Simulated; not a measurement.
## Point defect: C interstitial in AlP

These are results of DFT PBE, scalar-relativistic, plane waves, PAW, not measurements. Run with 420 eV cutoff, 3×3×3 k-mesh, Gaussian smearing of 0.01 eV, collinear spin in charge +1 alone.

Host crystal, relaxed:

```
Al P
1.0
     0.00000    2.75367    2.75367
     2.75367    0.00000    2.75367
     2.75367    2.75367    0.00000
Al P
1 1
Direct
  0.00000 0.00000 0.00000
  0.75000 0.75000 0.75000
```

Supercell of 16 atoms, rows in host cell vectors: 0 -2 2; 0 0 2; -2 0 2. Atoms relax at the host's cell, keeping the symmetry that the supercell leaves at the site. The cell is small, so energies carry finite-size errors of tenths of an eV. The host's Kohn–Sham gap is 1.63 eV.

Defect: C interstitial, charge +1.

Command:

```bash
dft run input.yaml --threads 4 --pin off --max-ram 8192MiB --backend cpu --events-out ev --progress --plain --runs-dir out
```

The input:

```yaml
crystal:
  lattice:
    - [0.0, 5.5073398843, -5.5073398843]
    - [5.5073398843, 5.5073398843, 0.0]
    - [5.5073398843, 0.0, -5.5073398843]
  atoms:
    - { symbol: Al, position: [-0.0005217849, 0.0001739283, 0.5001739283] }
    - { symbol: Al, position: [-0.0030828543, 0.4969171457, 0.509248563], spin: 0.091 }
    - { symbol: Al, position: [0.5001739283, 0.0001739283, 0.5001739283] }
    - { symbol: Al, position: [0.5001739283, 0.4994782151, 0.5001739283] }
    - { symbol: Al, position: [-0.0030828543, 0.009248563, 0.9969171457], spin: 0.091 }
    - { symbol: Al, position: [-0.0030828543, 0.4969171457, 0.9969171457], spin: 0.091 }
    - { symbol: Al, position: [0.5001739283, 0.0001739283, 0.9994782151] }
    - { symbol: Al, position: [0.509248563, 0.4969171457, 0.9969171457], spin: 0.091 }
    - { symbol: P, position: [0.1285175183, 0.1214824817, 0.1285175183], spin: 0.091 }
    - { symbol: P, position: [0.125, 0.625, 0.125] }
    - { symbol: P, position: [0.6214824817, 0.1214824817, 0.1285175183], spin: 0.091 }
    - { symbol: P, position: [0.6214824817, 0.6285175183, 0.1285175183], spin: 0.091 }
    - { symbol: P, position: [0.1285175183, 0.1214824817, 0.6214824817], spin: 0.091 }
    - { symbol: P, position: [0.1285175183, 0.6285175183, 0.6214824817], spin: 0.091 }
    - { symbol: P, position: [0.625, 0.125, 0.625] }
    - { symbol: P, position: [0.6214824817, 0.6285175183, 0.6214824817], spin: 0.091 }
    - { symbol: C, position: [0.875, 0.375, 0.875], spin: 0.091 }
  host:
    lattice:
      - [0.0, 2.7536699422, 2.7536699422]
      - [2.7536699422, 0.0, 2.7536699422]
      - [2.7536699422, 2.7536699422, 0.0]
    atoms:
      - { symbol: Al, position: [0.0, 0.0, 0.0] }
      - { symbol: P, position: [0.75, 0.75, 0.75] }
total_charge: 1
basis:
  ecutwfc: 420
  xc_grid: 2
kpoints:
  mp_grid: { grid: [3, 3, 3], shift: [0.0, 0.0, 0.0] }
hamiltonian:
  xc: pbe
scf:
  occupations: { method: gaussian, width: 0.01 }
output:
  forces: true
  stress: false
  eigenvalues: true
  populations: true
  charged_corrections:
    defect_position: [0.875, 0.375, 0.875]
    epsilon: [[10.3826, 0.0, 0.0], [0.0, 10.3826, 0.0], [0.0, 0.0, 10.3826]]
  write_density: true
  write_potential: true
  elf: true
  volumetric_format: npy
magnetization:
  spin_polarized: true
relax:
  adjacent_minimum: "off"
  f_tol: 0.025
  max_steps: 45
```

From the output:

```
Warning: RAYON_NUM_THREADS=4 ignored (pool sized by the plan → 4); use --threads N
Crystal: 17 atoms, lattice volume = 334.084 Å³
Basis set: ecut = 420 eV, 6423 PW (Γ), exchange–correlation on 108×108×108 points (8 copies of the dense FFT grid, shifted against one another)
Bands: 52, of which v1, the nominal top of the filled ones, is band 34 counted from 1 (33 counted from 0)
Symmetry: 24 space group operations
Space group: F-43m (ITA 216), of the structure as read, at distance tolerance 6.9e-5 Å
k-points: 4 of 27 (time reversal used)
relax step   1: F+E_penalty+E_count = -10606.11276631 eV  Δ(F+E_penalty+E_count) = +0.000e0 eV  max|allowed force component| = 3.105e-1 eV/Å  Δτ_max = 0.0000 Å
relax step   2: F+E_penalty+E_count = -10606.19438885 eV  Δ(F+E_penalty+E_count) = -8.162e-2 eV  max|allowed force component| = 1.086e-1 eV/Å  Δτ_max = 0.0321 Å
relax step   3: F+E_penalty+E_count = -10606.20563619 eV  Δ(F+E_penalty+E_count) = -1.125e-2 eV  max|allowed force component| = 9.858e-3 eV/Å  Δτ_max = 0.0201 Å
relax step   4: F+E_penalty+E_count = -10606.20563624 eV  Δ(F+E_penalty+E_count) = -5.447e-8 eV  max|allowed force component| = 9.860e-3 eV/Å  Δτ_max = 0.0000 Å
SCF converged after 3 iterations
Free energy (F): -10606.205636 eV
E sigma→0 (E₀):  -10606.205395 eV
Fermi energy:    5.690546 eV
```

The relaxation gained 0.09 eV in 4 steps. Time: 20 s on 4 threads of Arm Neoverse V2, with other jobs on the host, peak memory 0.76 GiB.